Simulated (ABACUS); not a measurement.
The system is ZrS2.

```xyz
3
Lattice="3.6914 0.0000 0.0000 -1.8457 3.1968 0.0000 0.0000 0.0000 6.0411" Properties=species:S:1:pos:R:3 pbc="T T T"
Zr    0.0000    0.0000    0.0000
S     0.0000    2.1312    1.4372
S     1.8457    1.0656    4.6038
```

The cell is a database's computed one.

| Property | Result |
| --- | --- |
| Program | ABACUS 3.10.1 |
| Task | single point |
| Functional | PBE |
| Potentials or basis | PseudoDojo NC SR 0.4.1 PBE standard |
| Cutoff | 1361 eV |
| Density cutoff | 5442 eV |
| Basis | DZP LCAO (the cutoffs set its grid) |
| k mesh | 8 × 8 × 5 |
| Occupations | fermi-dirac, width 0.05 eV |
| Spin | no spin polarisation |

On this cell: pressure 1.0 GPa; largest force 0.169 eV/Å; band gap on the k mesh 1.05 eV, indirect (least direct gap 1.62 eV).

The same run follows on a disturbed copy (atoms moved at random, drawn with an rms of 0.05 Å):

```xyz
3
Lattice="3.6914 0.0000 0.0000 -1.8457 3.1968 0.0000 0.0000 0.0000 6.0411" Properties=species:S:1:pos:R:3 pbc="T T T"
Zr    0.0059    0.0047    0.0039
S    -0.0257    2.1361    1.4717
S     1.8419    1.1081    4.5613
```

Task: What changes?

Result: The energy moves by +2.8 meV/atom; pressure -0.9 GPa; largest force 0.346 eV/Å; band gap on the k mesh 0.94 eV, indirect (least direct gap 1.59 eV).

Forces on the atoms (eV/Å):
```
Zr  -0.057  0.059 -0.107
S    0.105  0.095 -0.199
S   -0.048 -0.154  0.306
```

Stress tensor (GPa, compression positive):
```
-1.19 -0.16  0.49
-0.16 -0.72  0.80
 0.49  0.80 -0.75
```

Caveats: the atomic orbitals were generated for these runs and aren't a published set; an odd mesh through Γ misses points on the zone boundary, where band edges often lie; the basis of atomic orbitals isn't converged, which shifts pressures, moduli and gaps; this functional lacks dispersion, which binds the layers, so the pressure and a relaxed spacing across them are unreliable (some runs).

Of two timed runs behind this (PBE single point; inputs of 3 atoms), the shorter took 7.5 s of wall time and the longer 11 s, on 4 MPI ranks of Intel Xeon at 2.6 GHz (Ice Lake). Launch command: `OMP_NUM_THREADS=1 mpirun -np 4 abacus > log`. The hosts were shared with other jobs, which can slow a run.
